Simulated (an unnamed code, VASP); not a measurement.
**Two plane-wave programs on CsH**

```xyz
2
Lattice="0.0000 3.2165 3.2165 3.2165 0.0000 3.2165 3.2165 3.2165 0.0000" Properties=species:S:1:pos:R:3 pbc="T T T"
Cs    0.0000    0.0000    0.0000
H     3.2165    3.2165    3.2165
```

Alike in both runs: functional PBE; k mesh 8 × 8 × 8; no spin polarisation.

The unnamed code relaxed the structure, and its values are those at the end. VASP's run is a single point on that final structure, the one shown.

|  | VASP | unnamed code |
| --- | --- | --- |
| version | VASP 6.6.1 | unnamed code |
| potentials or method | VASP PAW PBE potentials, release 64 (Cs_sv, H) | scalar-relativistic, plane waves, PAW |
| plane-wave cutoff (eV) | 520 | 420 |
| occupations | gaussian, width 0.01 eV | fixed |
| valence electrons in the cell | 10 | 10 |

The unnamed code gave:

* gap on the k mesh at the Fermi level (eV): 2.36
* least direct gap on the mesh (eV): 2.36
* pressure (GPa): 0.0

Problem. What did VASP give for the same quantities?

Solution. gap on the k mesh at the Fermi level (eV): 2.34; least direct gap on the mesh (eV): 2.34; pressure (GPa): 0.0.

Caveats: spin-orbit coupling is left out, which moves the levels of the heavy elements. A k mesh can miss the band edges.
